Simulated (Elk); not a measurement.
AgBr under changes of volume

One of the cells (23.644 Å³/atom); the others are scaled copies at fixed shape and fractional positions:

```
Ag Br
1.0
     0.00000    2.87015    2.87015
     2.87015    0.00000    2.87015
     2.87015    2.87015    0.00000
Ag Br
1 1
Cartesian
  0.0000 0.0000 0.0000
  2.8702 2.8702 2.8702
```

| Item | Value |
| --- | --- |
| Program | Elk 11.2.3 (patched build) |
| Functional | LDA |
| Potentials or basis | APW+lo converged |
| rgkmax | 10 |
| k mesh | 8 × 8 × 8 |
| Occupations | fermi-dirac, width 0.05 eV |
| Spin | no spin polarisation |

| volume (Å³/atom) | energy over the lowest point (meV/atom) | gap on the mesh (eV) |
| --- | --- | --- |
| 22.225 | 0.00 | 0.38 |
| 22.698 | 5.39 | 0.37 |
| 23.171 | 13.89 | 0.37 |
| 23.644 | 25.07 | 0.38 |
| 24.116 | 38.64 | 0.38 |
| 24.589 | 54.20 | 0.38 |
| 25.062 | ? | ? |

Question: What does the run at 25.062 Å³/atom give?

Answer: Energy over the lowest point 71.57 meV/atom; gap on the mesh 0.39 eV.

Worked out: A Birch-Murnaghan fit of order 3 (a polynomial in V^(-2/3)) to the other rows has its minimum at 21.77 Å³/atom, just outside them, with B0 = V·E''(V) = 64 GPa and B' = 5.4. It gives 71.55 meV/atom at 25.062 Å³/atom, against the run's 71.57. 

Energies are extrapolated to zero smearing.

A mesh can miss the band edges. Spin-orbit coupling on Ag, Br is left out.

Run times: 7 timed runs behind this (LDA equation of state; inputs of 2 atoms) needed 12 to 13 s of wall time each (median 13 s), on 4 threads of Intel Xeon 6975P-C (Granite Rapids). Launch command: `OMP_NUM_THREADS=4 elk`. The hosts were shared with other jobs.
